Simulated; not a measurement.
**Stress against strain in Ti**

```
CELL_PARAMETERS angstrom
-1.64100 1.64100 1.64100
1.64100 -1.64100 1.64100
1.64100 1.64100 -1.64100
ATOMIC_POSITIONS crystal
Ti 0.00000 0.00000 0.00000
```

Conventional cell: a = 3.282 Å, b = 3.282 Å, c = 3.282 Å, α = 90.00°, β = 90.00°, γ = 90.00°. Ti (atom 1) is surrounded by 8 Ti at 2.84 Å.

The structure is an experimental refinement, used without relaxation.

Level of theory: DFT, PBE, all-electron LAPW, scalar-relativistic.

Sampling and basis: a Γ-centred 14×14×14 k mesh, Fermi–Dirac smearing of 0.05 eV, basis error target 0.25 meV/atom, no spin polarisation.

The strain is applied along the Cartesian axes of the cell as listed (γ is the engineering shear, twice εxy = εyz = εzx). Fractional coordinates are held (clamped ions).

σ is the change of stress from the unstrained cell, whose pressure is -2.40 GPa (positive in compression); in σ tension is positive, so slopes are stress–strain coefficients at that pressure. In a metal the k mesh adds noise.

Only quantities that a quadratic follows smoothly over the whole series are listed; rougher ones are left out.

```tsv
γ	σxy (GPa)
-0.0300	-0.95
-0.0100	-0.37
0.0000	0.00
0.0100	0.41
0.0200	0.86
0.0300	1.33
```

Fit the series and read off the stiffness at zero strain.

Least-squares fits y = p0 + p1 x + p2 x² to the rows give σxy (GPa): p1 = 38.2, p2 = 210. So C44 (clamped ions) = 38 GPa.

One run, at γ = -0.0200, is withheld. Predict its row.

The fits give -0.68; the run gave -0.69.

Timing: 7 timed runs behind this needed 7.4 to 12 s of wall time each (median 12 s), on one thread of Intel Xeon Platinum 8488C (Sapphire Rapids), where recorded. Launch command of the longest: `dft run input.yaml --threads 1 --pin off --max-ram 3072MiB --backend cpu --events-out ev --progress --plain --runs-dir out`. Some hosts were shared, and the program was a development build.
